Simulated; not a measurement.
Barrier of one jump, N in WC

These are results of DFT PBEsol, scalar-relativistic, plane waves, PAW, not measurements. Settings: 420 eV cutoff, 4×5×5 k-mesh, shifted by half a step, Gaussian smearing of 0.10 eV, no spin polarisation.

Host crystal, relaxed:

```xyz
2
Lattice="2.8985 0.0000 0.0000 -1.4492 2.5102 0.0000 0.0000 0.0000 2.8278" Properties=species:S:1:pos:R:3 pbc="T T T"
W     0.0000    0.0000    0.0000
C     1.4492    0.8367    1.4139
```

In a supercell of 16 host sites, interstitial N hops to an equivalent place, moving 2.83 Å between the relaxed ends. Climbing-image nudged elastic band at fixed cell with images 0 (start) to 6 (end), the path measured over all atoms, converged to 0.05 eV/Å; the order of the saddle wasn't checked, and the small cell leaves errors of about a tenth of an eV.

Supercell rows in host cell vectors: 0 0 -2; 2 2 0; 0 -2 0. N was set at (0.333, 0.667, 0.250) of the host cell.

At the relaxed start N has 3 W at 1.81 Å, 6 C at 2.26 Å.

A cell with an odd number of electrons and no spin polarisation is a metal by construction and may be lower with spin. Spin-orbit coupling is left out, which matters for the bands and energies of heavy elements.

Problem. How high is the barrier, and where does the atom pass?

Solution. 2.11 eV at image 3, where N has 3 C at 1.85 Å, 6 W at 2.23 Å.

Cost: 1 run of about 30 core-minutes, on Arm Neoverse V2 (shared hosts).